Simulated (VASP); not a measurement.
Crystal: Mg3Sb2.

```xyz
5
Lattice="4.5820 0.0000 0.0000 -2.2910 3.9681 0.0000 0.0000 0.0000 7.2440" Properties=species:S:1:pos:R:3 pbc="T T T"
Sb    2.2910    1.3227    5.5417
Sb    0.0000    2.6454    1.7023
Mg    0.0000    0.0000    0.0000
Mg    2.2910    1.3227    2.6803
Mg    0.0000    2.6454    4.5637
```

- Program: VASP 6.6.1
- Task: relaxation of cell and atoms
- Functional: rev-vdW-DF2
- Potentials or basis: VASP PAW PBE potentials, release 64 (Sb, Mg)
- Cutoff: 600 eV
- k mesh: 7 × 7 × 4
- Occupations: fermi-dirac, width 0.05 eV
- Spin: no spin polarisation

At the start: pressure 0.3 GPa; volume 26.34 Å³/atom.

**Question.** Where does the relaxation end?

**Answer.** Over 11 steps the energy falls by 7.0 meV/atom and the volume is 26.24 Å³/atom (-0.4 %); space group P-3m1 (No. 164, to 0.05 Å).

The path:
| step | energy change (eV) | largest force (eV/Å) | pressure (GPa) | volume (Å³) |
| --- | --- | --- | --- | --- |
| 1 | 0.0000 | 0.4761 | 0.31 | 131.71 |
| 2 | -0.0207 | 0.2739 | -0.19 | 132.69 |
| 3 | -0.0259 | 0.1194 | -0.58 | 133.53 |
| 4 | -0.0330 | 0.0621 | -0.08 | 131.73 |
| 5 | -0.0336 | 0.0372 | 0.15 | 130.98 |
| 6 | -0.0351 | 0.0142 | 0.03 | 131.16 |
| 7 | -0.0352 | 0.0071 | -0.01 | 131.23 |
| 8 | -0.0352 | 0.0076 | 0.00 | 131.22 |
| 9 | -0.0352 | 0.0081 | 0.00 | 131.22 |
| 10 | -0.0352 | 0.0060 | 0.00 | 131.22 |
| 11 | -0.0352 | 0.0032 | 0.00 | 131.22 |

Final structure:
```
Sb Mg
1.0
     4.57269    0.00000    0.00000
    -2.28635    3.96007    0.00000
     0.00000    0.00000    7.24638
Sb Mg
2 3
Direct
  0.66667 0.33333 0.77485
  0.33333 0.66667 0.22515
  0.00000 0.00000 0.00000
  0.66667 0.33333 0.36822
  0.33333 0.66667 0.63178
```

Caveat: the PAW data sets were made with another functional, which shifts forces and pressure a little.

Run time: the rev-vdW-DF2 cell relaxation behind this (5 atoms in its input) needed 15 min of wall time on one MPI rank of Intel Xeon Platinum 8375C (Ice Lake). Command: `mpirun -np 1 vasp_std > vasp.out`. The host was shared with other jobs.
